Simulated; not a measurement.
## SiP2O7 and a variant

Base: a COD entry, its atoms then relaxed with PBE in this cell.

```yaml
crystal:
  lattice:
    - [4.30420, 0.00000, 0.00000]
    - [0.00000, 7.15050, 0.00000]
    - [-1.50298, 0.00000, 6.11675]
  atoms:
    - { symbol: Si, position: [0.50000, 0.50000, 0.50000] }
    - { symbol: Si, position: [0.50000, 0.00000, 0.00000] }
    - { symbol: P, position: [0.88652, 0.61199, 0.18372] }
    - { symbol: P, position: [0.11348, 0.11199, 0.31628] }
    - { symbol: P, position: [0.11348, 0.38801, 0.81628] }
    - { symbol: P, position: [0.88652, 0.88801, 0.68372] }
    - { symbol: O, position: [0.64553, 0.48771, 0.26007] }
    - { symbol: O, position: [0.35447, 0.98771, 0.23993] }
    - { symbol: O, position: [0.35447, 0.51229, 0.73993] }
    - { symbol: O, position: [0.64553, 0.01229, 0.76007] }
    - { symbol: O, position: [0.73699, 0.79458, 0.09056] }
    - { symbol: O, position: [0.26301, 0.29458, 0.40944] }
    - { symbol: O, position: [0.26301, 0.20542, 0.90944] }
    - { symbol: O, position: [0.73699, 0.70542, 0.59056] }
    - { symbol: O, position: [0.18988, 0.64603, 0.36284] }
    - { symbol: O, position: [0.81012, 0.14603, 0.13716] }
    - { symbol: O, position: [0.81012, 0.35397, 0.63716] }
    - { symbol: O, position: [0.18988, 0.85397, 0.86284] }
    - { symbol: O, position: [0.00000, 0.50000, 0.00000] }
    - { symbol: O, position: [0.00000, 0.00000, 0.50000] }
```

Sites (sets of like atoms) are named by element and the number of their first atom in this list.

The numbers come from a DFT calculation (PBE, plane waves and PAW (field gradients read without the response of the frozen cores, which leaves them typically 4 to 6 % off), scalar-relativistic, 420 eV cutoff, Γ-centred 5×3×4 k-points, Fermi–Dirac smearing 0.02 eV).

Question: Variant: atom 13 (O) moved by 0.15 Å along (0.000, 0.000, 0.150) Å. What happens to the gradients (10²¹ V/m²)?

Answer: 

| site | atoms | V_zz base | η base | V_zz variant | η variant |
| --- | --- | --- | --- | --- | --- |
| Si1 | 1 | 2.89 | 0.30 | 2.77 | 0.27 |
| Si2 | 2 | 2.89 | 0.30 | 2.25 | 0.39 |
| P4 | 4 | 4.76 | 0.23 | 4.89 | 0.24 |
| P5 | 5 | 4.76 | 0.23 | 4.60 | 0.44 |
| O8 | 8 | 12.47 | 0.45 | 12.75 | 0.36 |
| O9 | 9 | 12.47 | 0.45 | 12.42 | 0.45 |
| O10 | 10 | 12.47 | 0.45 | 12.46 | 0.44 |
| O12 | 12 | 14.24 | 0.14 | 14.27 | 0.14 |
| O13 | 13 | 14.24 | 0.14 | 15.24 | 0.17 |
| O16 | 16 | 12.78 | 0.34 | 12.67 | 0.37 |
| O17 | 17 | 12.78 | 0.34 | 13.14 | 0.34 |
| O18 | 18 | 12.78 | 0.34 | 12.71 | 0.35 |
| O19 | 19 | 17.41 | 0.04 | 17.49 | 0.04 |
| O20 | 20 | 17.41 | 0.04 | 17.35 | 0.05 |

The largest change of V_zz is on O13, from 14.24 to 15.24. In per cent, |V_zz| changes by -22 to -4 on Si, -3 to +3 on P, -1 to +7 on O (all sites that start above 0.5). Where |V_zz| stays above 0.1, η moves most on P5, from 0.23 to 0.44. The table leaves out 6 of the 20 sites, with |V_zz| up to 14.28; their tensors move by 0.09 at most along any direction. The statements above cover all sites. The number of symmetry-distinct sites goes from 6 to 20.

At this cell the PBE pressure is 6 GPa, so with PBE the cell would grow if it were relaxed.
For the variant: The atoms aren't relaxed after the move (largest force 3.1 eV/Å).

Time and hardware: of two timed runs behind this (inputs of 20 atoms), the shorter took 48 s of wall time and the longer 64 s, on one thread of Intel Xeon Platinum 8375C (Ice Lake). Launch command: `dft run input.yaml --threads 1 --pin off --max-ram 3072MiB --backend cpu --events-out ev --progress --plain --runs-dir out`. The hosts were shared, so the times are rough. The program was a development build.
